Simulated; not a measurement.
# BaTiO3 (P1): a series of runs, part 2 of 2

The steps go on from the part before.

## 4. Projected density of states, r2SCAN (cell sheared at random, sigma 0.06, atoms nudged by 0.01 Å)

Input file input.yaml:

```yaml
crystal:
  lattice:
    - [4.53387605, -2.93796388, -2.84448813]
    - [-4.17915424, -2.17324007, 2.57872365]
    - [-4.67623927, 2.67137974, -2.77803116]
  atoms:
    - { symbol: Ba, position: [0.99294384, 0.49864198, 0.49912084] }
    - { symbol: Ba, position: [0.99811969, 0.99663923, 0.000137] }
    - { symbol: Ti, position: [0.49526869, 0.25090263, 0.73929018] }
    - { symbol: Ti, position: [0.49332958, 0.75157672, 0.24081355] }
    - { symbol: O, position: [0.5108239, 0.50216355, 0.01062875] }
    - { symbol: O, position: [0.51040972, 0.0023124, 0.5087025] }
    - { symbol: O, position: [0.49548448, 0.49573515, 0.49912776] }
    - { symbol: O, position: [0.49557131, 0.99266336, 0.99920158] }
    - { symbol: O, position: [0.01119185, 0.00686691, 0.50886708] }
    - { symbol: O, position: [0.00441694, 0.50249807, 0.00167076] }
hamiltonian:
  xc: r2scan
  pseudopotentials: { kind: paw }
kpoints:
  mp_grid: { grid: [7, 7, 6] }
scf:
  occupations: { method: fermi_dirac, width: 0.05 }
  n_extra_bands: 25
output:
  forces: true
  stress: true
  eigenvalues: true
  dos: { projected: true, de: 0.05, nscf_kmesh: { grid: [11, 11, 9] } }
```

Potentials or basis: built-in PAW.

Started as:

```bash
dft run input.yaml --threads 4 --pin off --max-ram 11264MiB --backend cpu --events-out ev --progress --plain --runs-dir out
```

Output:

```text
Warning: RAYON_NUM_THREADS=4 ignored (pool sized by the plan → 4); use --threads N
[... 89 lines left out ...]
  k-point 2: bands = ["-48.4983", "-48.4784", "-23.9667", "-23.8760", "-23.6960", "-23.6729", "-23.6265", "-23.6059", "-14.9943", "-14.8075", "-8.0919", "-7.4367", "-7.0067", "-6.7702", "-6.4768", "-6.3617", "-0.6643", "-0.2274", "-0.1581", "0.0377", "0.0503", "0.6115", "5.5665", "6.0521", "6.6073", "6.7394", "6.9239", "7.1477", "7.3437", "7.7795", "8.0396", "8.5934", "8.6556", "8.8750", "9.5652", "9.6556", "9.9874", "10.2617", "10.4392", "10.5775", "12.9037", "13.3347", "13.6633", "13.9688", "14.6377", "14.7799", "14.9851", "16.2326", "16.4087", "16.7575", "17.6775", "18.1584", "18.4771", "18.9557", "19.2301", "19.5106", "19.8127", "19.8729", "19.9525", "20.6378", "20.7721", "22.1118", "22.1847", "22.2017", "22.2736"]
  k-point 147: bands = ["-48.4984", "-48.4782", "-24.0110", "-23.8350", "-23.6883", "-23.6760", "-23.6251", "-23.6077", "-14.9987", "-14.7670", "-8.3521", "-7.1406", "-6.9962", "-6.9090", "-6.6482", "-6.4577", "-0.3861", "-0.1708", "-0.0845", "0.2400", "0.4902", "0.7637", "4.7788", "6.2851", "6.5926", "6.7484", "7.2539", "7.2992", "7.4836", "8.0735", "8.2871", "8.3778", "8.6631", "8.7947", "9.2065", "9.3653", "9.6266", "9.6602", "9.9290", "10.1079", "12.6570", "13.3680", "13.6166", "13.6716", "14.7029", "15.1732", "15.2904", "16.0188", "16.5271", "16.6710", "17.9522", "18.2331", "18.4032", "19.0179", "19.3392", "19.5781", "19.8690", "20.5886", "20.6551", "20.8122", "21.5803", "21.7839", "22.0172", "22.0994", "22.2287"]
```

dos.tsv:

```text
# E-E_F[eV]	g_bin_mean(E)[states/eV]	N(E)
# format = dft-dos/2
# fermi_ev = 11.434410
# fermi_mp_grid = 11 11 9
# fermi_mp_shift = 0 0 0
# nscf_kmesh_grid = 11 11 9
# nscf_kmesh_shift = 0 0 0
# g_bin_mean(E): the states in a bin one row spacing wide, centred on E, divided by that spacing. States that the method places at a single energy (under output.dos.method: tetrahedron, those of a tetrahedron whose four corners have one energy) are counted whole in the row whose bin holds that energy (on the edge of two bins, in the lower row). The sum of g_bin_mean over a run of rows, times the row spacing, is the number of states from half a spacing under the first of them to half a spacing over the last (a plain sum, not the trapezoid rule).
-60.432947	0.000000e0	0.000000e0
-60.382947	0.000000e0	0.000000e0
-60.332947	0.000000e0	0.000000e0
-60.282947	0.000000e0	0.000000e0
-60.232947	0.000000e0	0.000000e0
-60.182947	0.000000e0	0.000000e0
[... 1431 lines left out ...]
11.417053	0.000000e0	1.300000e2
11.467053	0.000000e0	1.300000e2
```

Wall time 2 min (4 threads of Intel Xeon 6975P-C (Granite Rapids), shared host); peak memory 2.8 GiB.

What came out:

```
Free energy            : -20364.3325 eV
Pressure               : 11.6 GPa
Largest force          : 0.983 eV/Å
Band gap on the k mesh : 1.34 eV
```

Forces in eV/Å, atoms in the order of the input:
```
Ba   0.135 -0.241 -0.127
Ba  -0.028 -0.210  0.105
Ti   0.109  0.720 -0.461
Ti   0.209  0.559 -0.400
O   -0.257  0.161  0.147
O   -0.180  0.236  0.211
O    0.032 -0.744  0.276
O   -0.041 -0.900  0.393
O    0.040  0.280  0.040
O   -0.020  0.138 -0.185
```

States per cell in windows of 0.5 eV (zero at the valence-band top; states under -8 eV left out):
| from (eV) | total | O 2p | Ti 3d | Ba 5p | O 2s | Ti 4s | Ba 6s |
| --- | --- | --- | --- | --- | --- | --- | --- |
| -8.0 | 0.00 | 0.00 | 0.00 | 0.00 | 0.00 | 0.00 | 0.00 |
| -7.5 | 0.00 | 0.00 | 0.00 | 0.00 | 0.00 | 0.00 | 0.00 |
| -7.0 | 0.00 | 0.00 | 0.00 | 0.00 | 0.00 | 0.00 | 0.00 |
| -6.5 | 0.00 | 0.00 | 0.00 | 0.00 | 0.00 | 0.00 | 0.00 |
| -6.0 | 0.89 | 0.59 | 0.24 | 0.00 | 0.00 | 0.04 | 0.00 |
| -5.5 | 0.61 | 0.42 | 0.14 | 0.00 | 0.01 | 0.02 | 0.00 |
| -5.0 | 1.83 | 1.29 | 0.39 | 0.02 | 0.01 | 0.07 | 0.02 |
| -4.5 | 2.75 | 2.01 | 0.52 | 0.05 | 0.02 | 0.07 | 0.03 |
| -4.0 | 4.53 | 3.44 | 0.78 | 0.11 | 0.02 | 0.04 | 0.03 |
| -3.5 | 4.49 | 3.48 | 0.65 | 0.10 | 0.03 | 0.06 | 0.03 |
| -3.0 | 3.31 | 2.69 | 0.38 | 0.07 | 0.02 | 0.02 | 0.01 |
| -2.5 | 3.54 | 2.92 | 0.34 | 0.11 | 0.02 | 0.02 | 0.01 |
| -2.0 | 3.62 | 3.16 | 0.21 | 0.08 | 0.02 | 0.01 | 0.03 |
| -1.5 | 4.40 | 3.98 | 0.16 | 0.09 | 0.02 | 0.00 | 0.03 |
| -1.0 | 4.35 | 4.00 | 0.11 | 0.10 | 0.01 | 0.00 | 0.02 |
| -0.5 | 1.67 | 1.53 | 0.02 | 0.08 | 0.00 | 0.00 | 0.00 |
| 0.0 | 0.01 | 0.01 | 0.00 | 0.00 | 0.00 | 0.00 | 0.00 |
| 0.5 | 0.00 | 0.00 | 0.00 | 0.00 | 0.00 | 0.00 | 0.00 |
| 1.0 | 0.01 | 0.00 | 0.01 | 0.00 | 0.00 | 0.00 | 0.00 |
| 1.5 | 0.40 | 0.02 | 0.36 | 0.00 | 0.00 | 0.00 | 0.00 |
| 2.0 | 1.67 | 0.16 | 1.46 | 0.01 | 0.00 | 0.01 | 0.00 |
| 2.5 | 2.49 | 0.36 | 2.05 | 0.00 | 0.00 | 0.01 | 0.01 |
| 3.0 | 2.98 | 0.51 | 2.32 | 0.00 | 0.02 | 0.01 | 0.02 |
| 3.5 | 2.67 | 0.45 | 2.01 | 0.00 | 0.06 | 0.03 | 0.02 |
| 4.0 | 2.73 | 0.57 | 1.95 | 0.00 | 0.05 | 0.02 | 0.02 |
| 4.5 | 1.77 | 0.35 | 1.21 | 0.00 | 0.06 | 0.02 | 0.01 |
| 5.0 | 1.18 | 0.21 | 0.69 | 0.00 | 0.06 | 0.02 | 0.00 |
| 5.5 | 1.17 | 0.21 | 0.56 | 0.00 | 0.05 | 0.02 | 0.01 |
| 6.0 | 1.12 | 0.17 | 0.42 | 0.00 | 0.05 | 0.02 | 0.01 |
| 6.5 | 1.74 | 0.23 | 0.54 | 0.00 | 0.07 | 0.05 | 0.02 |
| 7.0 | 2.12 | 0.24 | 0.44 | 0.00 | 0.06 | 0.09 | 0.04 |
| 7.5 | 2.06 | 0.15 | 0.22 | 0.00 | 0.03 | 0.06 | 0.10 |

Caveat: odd divisions of the mesh miss points on the zone boundary, where band edges often lie, so the gap on the mesh can be too wide; spin-orbit coupling is left out, which moves the levels of the heavy elements; the PAW data sets come from PBE, with cores solved anew for the run's functional, which leaves a small shift of forces and pressure; the density of states is complete only up to the lowest level of the last band computed.

## 5. Summary

| level | cutoff (eV) | gap on the mesh (eV) | pressure (GPa) | largest force (eV/Å) |
| --- | --- | --- | --- | --- |
| LDA | 420 | 0.93 | 3.2 | 0.92 |
| PBEsol | 420 | 0.97 | 8.1 | 0.98 |
| r2SCAN | 500 | 1.34 | 11.6 | 0.98 |

Alike in all rows: task projected density of states; potentials or basis built-in PAW; no spin polarisation; cell sheared at random, sigma 0.06, atoms nudged by 0.01 Å; k mesh 7 × 7 × 6; smearing fermi-dirac 0.05 eV.

Caveats: odd divisions of the mesh miss points on the zone boundary, where band edges often lie, so the gap on the mesh can be too wide; spin-orbit coupling is left out, which moves the levels of the heavy elements; the PAW data sets come from PBE, with cores solved anew for the run's functional, which leaves a small shift of forces and pressure; the density of states is complete only up to the lowest level of the last band computed.

Total energies depend on the potentials used, so only differences within one code and one set of settings carry meaning.
